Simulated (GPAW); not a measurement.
AlIr, 2 atoms in the cell. The structure is cubic, space group Pm-3m (No. 221). Conventional cell: a = 3.053 Å, b = 3.053 Å, c = 3.053 Å, α = 90.00°, β = 90.00°, γ = 90.00°. Around Ir (site symmetry m-3m) lie 8 Al at 2.64 Å. Around Al (site symmetry m-3m) lie 8 Ir at 2.64 Å. The cell comes from a database or a generator and needn't be the stable form of this composition.

| Item | Value |
| --- | --- |
| Program | GPAW 26.7.0 |
| Task | optical spectrum |
| Functional | PBE |
| Potentials or basis | GPAW PAW data sets (gpaw-data 1.2.1) |
| Cutoff | 500 eV |
| Basis | pw |
| k mesh | 7 × 7 × 7 |
| Occupations | fermi-dirac, width 0.05 eV |
| Spin | no spin polarisation |
| Eta | 0.1 eV |
| Response ecut | 50 eV |
| Scissors | 0 eV |
| Kernel | RPA |
| Maxiter | 150 |
| Response k mesh | 22 × 22 × 22 |
| Domega0 | 0.05 eV |
| Omega2 | 10 eV |
| Response bands | 29 |
| Directions | ["x"] |
| Intraband | yes |

Potentials or basis: GPAW PAW data sets (gpaw-data 1.2.1), pw.

The run is started by

```sh
$ OMP_NUM_THREADS=1 python run.py
```

Hardware: 1 thread of Intel(R) Xeon(R) Platinum 8375C CPU @ 2.90GHz (Ice Lake), with other jobs on the host.

Estimate the wall time of this run.

Wall time 2.5 min on 1 thread of Intel(R) Xeon(R) Platinum 8375C CPU @ 2.90GHz (Ice Lake) (shared host), peak memory 0.5 GiB. Counts: scf iterations 20, plane waves 739, bands 19, k points 20.
